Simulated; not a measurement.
## Tl3PS4: gradients before and after relaxing the atoms

Start: an entry of the Crystallography Open Database (COD), taken as it stands.

Space group Pnma (No. 62); a = 8.7330, b = 10.8490, c = 8.9590 Å.

| site | Wyckoff | site symmetry | x | y | z |
| --- | --- | --- | --- | --- | --- |
| Tl1 | 8d | 1 | 0.5551 | 0.0488 | 0.1971 |
| Tl9 | 4c | .m. | 0.3781 | 0.2500 | 0.6115 |
| P | 4c | .m. | 0.2760 | 0.2500 | 0.0270 |
| S17 | 8d | 1 | 0.1600 | 0.0964 | 0.9650 |
| S25 | 4c | .m. | 0.2980 | 0.2500 | 0.2550 |
| S29 | 4c | .m. | 0.4890 | 0.2500 | 0.9380 |

One atom of each set is listed.

Computed with an electronic-structure code: DFT, PBE, plane waves and PAW, scalar-relativistic, 420 eV cutoff, Γ-centred 3×3×3 k-points, Fermi–Dirac smearing 0.02 eV.

The largest force at the start is 0.66 eV/Å. Relaxing the ions at fixed cell moves them by 0.043 Å at most (atom 30, S) and 0.027 Å rms.

```json
{"site": "Tl1", "moved (Å)": "0.023", "first shell before": "7 S at 3.07–3.48 Å; also 2 Tl at 3.71–3.81 Å", "first shell after": "7 S at 3.07–3.48 Å; also 2 Tl at 3.71–3.81 Å", "V_zz before (10²¹ V/m²)": "-4.07", "η before": "0.44"}
{"site": "Tl9", "moved (Å)": "0.024", "first shell before": "5 S at 3.05–3.43 Å; also 2 Tl at 3.71 Å", "first shell after": "5 S at 3.04–3.41 Å; also 2 Tl at 3.71 Å", "V_zz before (10²¹ V/m²)": "8.50", "η before": "0.83"}
{"site": "P", "moved (Å)": "0.009", "first shell before": "4 S at 2.02–2.05 Å", "first shell after": "4 S at 2.05–2.08 Å", "V_zz before (10²¹ V/m²)": "0.69", "η before": "0.08"}
{"site": "S17", "moved (Å)": "0.025", "first shell before": "1 P at 2.03 Å", "first shell after": "1 P at 2.05 Å", "V_zz before (10²¹ V/m²)": "15.94", "η before": "0.14"}
{"site": "S25", "moved (Å)": "0.033", "first shell before": "1 P at 2.05 Å", "first shell after": "1 P at 2.08 Å", "V_zz before (10²¹ V/m²)": "15.74", "η before": "0.00"}
{"site": "S29", "moved (Å)": "0.043", "first shell before": "1 P at 2.02 Å", "first shell after": "1 P at 2.06 Å", "V_zz before (10²¹ V/m²)": "15.20", "η before": "0.11"}
```

**Question.** What are V_zz and η after the relaxation?

**Answer.** 

| site | V_zz after | η after | change of V_zz |
| --- | --- | --- | --- |
| Tl1 | -4.05 | 0.61 | +0.02 |
| Tl9 | 8.54 | 0.87 | +0.04 |
| P | 0.57 | 0.25 | -0.12 |
| S17 | 16.86 | 0.14 | +0.92 |
| S25 | 16.71 | 0.01 | +0.97 |
| S29 | 16.31 | 0.11 | +1.11 |

The largest change of V_zz is on S29, from 15.20 to 16.31. In per cent, |V_zz| changes by 0 on Tl, -16 on P, +6 to +7 on S (all sites that start above 0.5). Where |V_zz| stays above 0.1, η moves most on Tl1, from 0.44 to 0.61.

Spin–orbit coupling is left out, which by the program's warning shifts gradients at and beside heavy atoms such as Tl by some per cent, and by up to a factor of two.

Timing: of two timed runs behind this (inputs of 32 atoms), the shorter took 72 s of wall time and the longer 2.7 min, on one thread of Intel Xeon 6975P-C (Granite Rapids). Launch command: `dft run input.yaml --threads 1 --pin off --max-ram 3072MiB --backend cpu --events-out ev --progress --plain --runs-dir out`. The hosts were shared, so the times are rough. The program was a development build.
